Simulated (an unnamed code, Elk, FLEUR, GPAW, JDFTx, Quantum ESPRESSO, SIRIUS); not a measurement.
**Ta: 8 runs at one level of theory**

```xyz
1
Lattice="-1.6513 1.6513 1.6513 1.6513 -1.6513 1.6513 1.6513 1.6513 -1.6513" Properties=species:S:1:pos:R:3 pbc="T T T"
Ta    0.0000    0.0000    0.0000
```

Alike in all runs: task equation of state; functional LDA; k mesh 11 × 11 × 11; occupations fermi-dirac, width 0.05 eV; no spin polarisation; no spin-orbit coupling. LDA stands for any of its common fits.

```
                                     program and potentials  plane-wave cutoff (eV)  notes  equilibrium volume (Å³/atom)  bulk modulus (GPa)
                             Quantum ESPRESSO, GBRV 1.5 LDA                     762      -                         17.21               228.2
JDFTx, PseudoDojo-SR-LDA-0.4.1-standard with smoothed tails                     789      -                         17.09               228.6
                                 FLEUR, all-electron, FLAPW                       -      -                         17.19               228.5
              SIRIUS, all-electron FP-LAPW, apw+lo standard                       -      -                         17.19               226.3
            unnamed, all-electron LAPW, scalar-relativistic                       -      -                         17.20               226.3
         Quantum ESPRESSO, PseudoDojo 0.4.1 SR LDA standard                     789      -                         17.09               228.5
          GPAW, PAW data sets generated for this functional                     600      -                         17.20               227.6
                      Elk, all-electron APW+lo, large basis                       -      -                         17.20               226.6
```

The equilibrium volume spans 17.09 (JDFTx, PseudoDojo-SR-LDA-0.4.1-standard with smoothed tails) to 17.21 Å³/atom (Quantum ESPRESSO, GBRV 1.5 LDA), with all-electron results at 17.19 to 17.20. The bulk modulus spans 226.3 (unnamed code, all-electron LAPW, scalar-relativistic) to 228.6 GPa (JDFTx, PseudoDojo-SR-LDA-0.4.1-standard with smoothed tails), with all-electron results at 226.3 to 228.5. For a metal such a mesh isn't converged, which the comparison doesn't need.

Differences between rows come from potentials, basis sets and numerical settings, since the functional is the same but for its coding. Runs on potential files found faulty are left out.

Wall time: LDA equation of state in the unnamed code, 37 s on one thread. The hosts were shared, so the times are rough. The unnamed code was a development build. The version of Quantum ESPRESSO was 7.5.
